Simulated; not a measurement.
Write a Python script for the DFT code, driven from Python that makes a calculation of the elastic constants of SnSb, space group R-3m. Use (first run): PBEsol, PAW, cutoff 530 eV, 12×12×12 k-points, Fermi-Dirac smearing of 0.1 eV, D4 dispersion.

Input file `snsb.xyz`:
```text
2
Lattice="2.15341468 1.24327455 3.57374739 -2.15341468 1.24327455 3.57374739 0.0 -2.48654909 3.57374739" Properties=species:S:1:pos:R:3 pbc="T T T"
Sn    0.00000000    0.00000000    0.00000000
Sb    0.00000000    0.00000000    5.36062109
```

The script, `elastic_snsb.py`:
```python
"""Elastic constants of SnSb."""

from dataclasses import replace
import warnings

import dft as az
import numpy as np

warnings.simplefilter("ignore", az.DeckWarning)

structure = az.Crystal.from_extxyz("snsb.xyz")

model = (
    structure.calculation()
    .functional("pbesol", dispersion="D4")
    .pseudopotentials("paw")
    .basis(530)
    .occupations("Fermi-Dirac")  # the run then minimises F = E - TS
    .mixing("broyden", ndim=6, beta=0.2)
    .kpoints(12, 12, 12)  # sampling of the Brillouin zone
)
# first bring the cell to zero stress
rest = model.relax(cell=True).run(threads=1).lattice
relaxed = az.Crystal(lattice=az.Lattice.of(rest.cell_ang))
for site in rest.sites:
    relaxed = relaxed.atom(site.symbol, site.position_frac)
model = replace(model, crystal=relaxed)
print("relaxed volume {:.3f} A^3".format(abs(np.linalg.det(rest.cell_ang))))
outcome = model.elastic("relaxed_ion").run(threads=1)
elastic = outcome.elastic

print("C_ij (GPa), Voigt order xx yy zz yz xz xy")
for row in elastic.c_gpa:
    print(" ".join(f"{value:8.1f}" for value in row))
print("smallest eigenvalue of C:", round(elastic.stability.min_eigenvalue_gpa, 1), "GPa; stable:", elastic.stability.stable)
# averaged moduli need a positive definite tensor
if elastic.stability.min_eigenvalue_gpa > 0:
    m = elastic.moduli
    print(f"K = {m.k_hill_gpa:.1f}, G = {m.g_hill_gpa:.1f}, E = {m.youngs_gpa:.1f} GPa, Poisson ratio {m.poisson:.3f}, K/G = {m.k_hill_gpa / m.g_hill_gpa:.2f}")
    S = np.linalg.inv(elastic.c_gpa)
    print("Young modulus along x, y, z (GPa):", np.round(1 / np.diag(S)[:3], 1))
    print("linear compressibility along x, y, z (1/TPa):", np.round(1000 * S[:3, :3].sum(axis=1), 2))
```

```console
$ python elastic_snsb.py
relaxed volume 55.044 A^3
C_ij (GPa), Voigt order xx yy zz yz xz xy
    97.1     37.9     55.1    -24.4      0.0      0.0
    37.9     97.1     55.1     24.4      0.0      0.0
    55.1     55.1     80.0     -0.0      0.0      0.0
   -24.4     24.4     -0.0     46.8      0.0      0.0
     0.0     -0.0     -0.0      0.0     46.8    -24.4
    -0.0      0.0     -0.0      0.0    -24.4     29.6
smallest eigenvalue of C: 12.4 GPa; stable: True
K = 63.4, G = 25.7, E = 67.9 GPa, Poisson ratio 0.322, K/G = 2.47
Young modulus along x, y, z (GPa): [43. 43. 35.]
linear compressibility along x, y, z (1/TPa): [5.26 5.26 5.25]
```

Caveats:
- The settings weren't tested for convergence.
- Dispersion corrections can be off by several per cent in the lattices of metals, and by several GPa in the pressure at a fixed cell.
- A positive definite tensor excludes instabilities under uniform strain alone; phonons elsewhere in the zone can still be imaginary.
- The cell relaxed to the group Fm-3m; tensors and edges are in the axes of the typed cell.
- The structure is a deposited one; some such entries were measured under pressure or heat, so a shift against it needn't be the functional's error alone.
- Shear constants of a metal converge slowly with the k-point mesh and can be wrong in sign on a coarse one; the constants belong to the cell that was strained.
- It ran for 6.9 min on 1 thread of Arm Neoverse V2, with other jobs on the host, peak memory 0.96 GiB.

(A comment or docstring line of the script was reworded after the run, the code is as it ran; lines on the test bed's own set-up are left out of the output.)
